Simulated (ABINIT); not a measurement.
CSO: single point with PBEsol

Crystal: CSO.

```xyz
3
Lattice="2.6007 -3.6279 0.0000 2.6007 3.6279 0.0000 -0.9310 0.0000 4.1416" Properties=species:S:1:pos:R:3 pbc="T T T"
S     0.6916    0.0000    4.1354
O     3.6703    0.0000    1.8075
C     2.7876    0.0000    1.0286
```

The cell comes from a database or a generator and needn't be the stable form of this composition.

- Program: ABINIT 10.8.3 (patched build)
- Task: single point
- Functional: PBEsol
- Potentials or basis: PseudoDojo NC SR PBEsol v0.4.1 standard
- Cutoff: 1007 eV
- k mesh: 5 × 5 × 5
- Occupations: fermi-dirac, width 0.05 eV
- Spin: no spin polarisation

| Item | Value |
| --- | --- |
| Pressure | -0.9 GPa |
| Largest force | 1.075 eV/Å |
| Band gap on the k mesh | 4.94 eV, indirect (least direct gap 5.01 eV) |
| Valence electrons inside the program's atomic spheres | S 4.04; O 6.51; C 5.07 |

Forces on the atoms (eV/Å):
```
S   -0.071  0.000 -0.067
O   -0.740  0.000 -0.639
C    0.811  0.000  0.706
```

Stress tensor (GPa, compression positive):
```
-1.21  0.00 -1.02
 0.00 -0.37  0.00
-1.02  0.00 -1.13
```

Levels at points of the mesh, in eV from the valence-band top:
| k point | band 4 | band 5 | band 6 | band 7 | band 8 | band 9 | band 10 | band 11 | band 12 |
| --- | --- | --- | --- | --- | --- | --- | --- | --- | --- |
| (0.00, 0.00, 0.00) | -4.16 | -4.10 | -3.97 | -0.16 | -0.05 | 4.96 | 4.97 | 5.61 | 8.43 |

Run time: 110 s on 1 thread of Arm Neoverse V1 (shared host), peak memory 0.12 GiB.

Caveat: an odd mesh through Γ misses points on the zone boundary, where band edges often lie; forces of over 1 eV/Å show positions far from the minimum, so gaps and moduli don't describe the material at rest.
